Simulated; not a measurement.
Density of states of YP (Fm-3m, a = 5.670 Å, b = 5.670 Å, c = 5.670 Å, α = 90.00°, β = 90.00°, γ = 90.00°), in states per eV and primitive cell, averaged over bins of 0.3 eV. Computed with DFT PBE, scalar-relativistic, plane waves, PAW.

Cutoff 420 eV; k points 14×14×14 on the computed 2-atom cell (Γ-centred); Gaussian smearing, width 0.10 eV; no spin polarisation.

The cell is relaxed at this level. The states (both spins) are summed by tetrahedra on a 21×21×21 mesh at the self-consistent density. Energies are bin centres; the table starts no lower than −8 eV and ends at 6 eV, or lower where the solved bands end.

It is a metal at this level.

```tsv
E − E_F (eV)	total	Y 4d	P 3p	Y 5s	P 3s
-4.10	0.21	0.06	0.11	0.03	0.00
-3.80	0.55	0.15	0.31	0.07	0.01
-3.50	1.10	0.28	0.64	0.13	0.02
-3.20	1.55	0.36	0.94	0.18	0.03
-2.90	1.59	0.31	1.05	0.15	0.03
-2.60	1.03	0.17	0.75	0.05	0.02
-2.30	1.45	0.37	0.99	0.02	0.02
-2.00	3.22	1.07	2.03	0.02	0.02
-1.70	4.07	1.40	2.58	0.02	0.02
-1.40	2.14	0.68	1.40	0.01	0.01
-1.10	1.49	0.42	1.03	0.00	0.01
-0.80	1.00	0.23	0.74	0.00	0.00
-0.50	0.36	0.10	0.26	0.00	0.00
-0.20	0.21	0.07	0.14	0.00	0.00
0.10	0.20	0.10	0.09	0.00	0.00
0.40	0.23	0.16	0.06	0.00	0.00
0.70	0.33	0.24	0.07	0.00	0.00
1.00	0.46	0.34	0.09	0.00	0.00
1.30	0.60	0.45	0.10	0.01	0.01
1.60	0.79	0.62	0.12	0.01	0.01
1.90	0.92	0.71	0.13	0.02	0.01
2.20	1.07	0.83	0.13	0.03	0.02
2.50	1.29	1.01	0.14	0.04	0.02
2.80	1.50	1.18	0.14	0.05	0.03
3.10	1.66	1.31	0.14	0.05	0.04
3.40	1.96	1.54	0.16	0.06	0.04
3.70	2.31	1.80	0.18	0.09	0.06
4.00	2.75	2.11	0.22	0.16	0.07
```

The columns after the total are the main Löwdin projections on the occupied valence shells of the potentials; 1 other is left out. The rest of the total lies in those, in shells that are empty in the free atom, which aren't projected, and between the atoms.

Cost: 1 run of about 0.31 core-minutes, on Arm Neoverse V1 (shared hosts).